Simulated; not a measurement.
All cells below were computed with r2SCAN (plane-wave PAW, no spin polarisation, atoms fixed as given).

Problem. Rank them by pressure, from most stretched to most compressed.
A.
Rb2ReBr6 (500 eV, 6×6×6 mesh on the cell that ran, as a rule the primitive one, cold 0.1534 eV)
Space group Fm-3m (No. 225). a = 10.538 Å, b = 10.538 Å, c = 10.538 Å, α = 90.00°, β = 90.00°, γ = 90.00°
```tsv
atom	site	symmetry	x	y	z
Rb	8c	-43m	0.2500	0.7500	0.7500
Br	24e	4m.m	0.2402	0.0000	0.0000
Re	4a	m-3m	0.0000	0.0000	0.0000
```
B.
NbBr4 (500 eV, 5×5×5 mesh on the cell that ran, as a rule the primitive one, gaussian 0.0107 eV)
```
Nb Br
1.0
     0.00000    7.16534    0.00000
     4.11564   -3.58267    4.66689
     4.47616    3.58267   -4.66689
Nb Br
2 8
Direct
  0.21680 0.00000 0.00000
  0.78320 0.00000 0.00000
  0.21750 0.25740 0.82240
  0.78250 0.74260 0.17760
  0.29182 0.74746 0.69362
  0.23798 0.25254 0.30638
  0.70818 0.25254 0.30638
  0.76202 0.74746 0.69362
  0.69510 0.22120 0.83100
  0.30490 0.77880 0.16900
```
C.
InSe (500 eV, 10×10×10 mesh on the cell that ran, as a rule the primitive one, gaussian 0.0798 eV)
```
In Se
1.0
     0.00000    2.86019    2.86019
     2.86019    0.00000    2.86019
     2.86019    2.86019    0.00000
In Se
1 1
Cartesian
  0.0000 0.0000 0.0000
  2.8602 2.8602 2.8602
```

Solution. A (-1.1 GPa), B (1.1 GPa), C (4.9 GPa).

Origins: NbBr4, a database entry at a rescaled volume; InSe, a known structure type with other elements, at an estimated volume; Rb2ReBr6, a known structure type with other elements, at an estimated volume. Caveats for one or more cells: many states at the Fermi level without spin polarisation, so a magnetic state may lie lower; wide smearing.

Run times: 3 timed runs behind this (inputs of 2 to 10 atoms) needed 17 s to 2.3 min of wall time each, on one thread (processor not recorded). The program was a development build.
